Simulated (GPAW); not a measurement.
## SnS2 (Berndtite-2T) in GPAW: the effect of functional

SnS2 (Berndtite-2T):

```xyz
3
Lattice="3.6390 0.0000 0.0000 -1.8195 3.1515 0.0000 0.0000 0.0000 5.8680" Properties=species:S:1:pos:R:3 pbc="T T T"
Sn    0.0000    0.0000    0.0000
S     1.8195    1.0505    4.4010
S     0.0000    2.1010    1.4670
```

Alike in all runs:

* Program: GPAW 26.7.0
* Task: dielectric tensor
* Cutoff: 400 eV
* Basis: pw
* k mesh: 7 × 7 × 4
* Occupations: fermi-dirac, width 0.001 eV
* Spin: no spin polarisation

Task: One run gave: dielectric constant 7.31 mean. Which functional did it use?
A. LDA
B. RPBE
C. GLLB-SC
D. PBEsol
E. AM05

Result: E.

```tsv
functional	potentials or basis	dielectric constant (mean)
LDA	the program's PAW data sets (release 1.2.1) made for this functional	7.82
AM05	PAW data sets generated in the run's folder for this functional	7.31
PBEsol	PAW data sets generated in the run's folder for this functional	7.49
RPBE	the program's PAW data sets (release 1.2.1) made for this functional	6.84
GLLB-SC	the program's PAW data sets (release 1.2.1) made for this functional	6.23
```

Caveats: the long-wavelength limit can be off by a per cent or two; a model potential gives levels but no total energy (some runs); response on these states lacks terms of the Hamiltonian (some runs).

Runs at the PBE level aren't shown here.

Timing: 5 timed runs behind this (inputs of 3 atoms) needed 4 to 4.6 min of wall time each (median 4.5 min), on one thread of AMD EPYC 7B13 (Zen 3). The hosts were shared with other jobs, which can slow a run.
